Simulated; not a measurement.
CaS (Oldhamite):

```
Ca S
1.0
     0.00000    2.84300    2.84300
     2.84300    0.00000    2.84300
     2.84300    2.84300    0.00000
Ca S
1 1
Direct
  0.00000 0.00000 0.00000
  0.50000 0.50000 0.50000
```

Base run:

| Item | Value |
| --- | --- |
| Program | unnamed code |
| Functional | HSE06 |
| Potentials or basis | built-in PAW |
| Cutoff | 420 eV (not typed: the program's choice for these potentials) |
| k mesh | 6 × 6 × 6 |
| Occupations | fermi-dirac, width 0.05 eV |
| Spin | no spin polarisation |

Its results: band gap on the k mesh 3.40 eV, indirect (least direct gap 4.31 eV); pressure 0.4 GPa.

Question: The run is repeated on the same cell with these changes: functional from HSE06 to PBE0. What comes out?

Answer: Band gap on the k mesh 4.10 eV, indirect (least direct gap 5.03 eV); pressure 0.3 GPa.

Caveats: the PAW data sets come from PBE, with cores solved anew for the run's functional, which leaves a small shift of forces and pressure; the thresholds are loose for stress.

Wall times with 2 atoms in the input: HSE06 band structure, 35 s; PBE0 band structure, 1.7 min. They ran on one NVIDIA H100 GPU, with 2 threads of AMD EPYC 7R13 (Zen 3). This isn't a like-for-like benchmark. The hosts were shared, so the times are rough. The program was a development build.
